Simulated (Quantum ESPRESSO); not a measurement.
## YSb: equation of state with LDA

YSb:

```
Sb Y
1.0
     0.00000    3.09500    3.09500
     3.09500    0.00000    3.09500
     3.09500    3.09500    0.00000
Sb Y
1 1
Cartesian
  0.0000 0.0000 0.0000
  3.0950 3.0950 3.0950
```

```
Program             : Quantum ESPRESSO 7.5
Task                : equation of state
Functional          : LDA
Potentials or basis : GBRV 1.5 LDA
Cutoff              : 612 eV
Density cutoff      : 4898 eV
k mesh              : 8 × 8 × 8
Occupations         : fermi-dirac, width 0.05 eV
Spin                : no spin polarisation
```

```json
{"Equilibrium volume": "27.85 Å³/atom (rough: see the caveat)", "Bulk modulus": "71 GPa (rough)"}
```

Energy against volume, from the lowest point:
```tsv
volume (Å³/atom)	energy (meV/atom)
27.868	0.00
28.461	2.88
29.054	10.69
29.647	23.00
30.240	39.32
30.833	59.14
31.426	82.24
```

All runs of the series together: 53 s on 2 threads of AMD EPYC 9R45 96-Core Processor (Zen 5), with other jobs on the host.

Caveat: the minimum lies near or beyond the end of the volumes run. The run has no spin-orbit coupling, so splittings on Sb are missing.
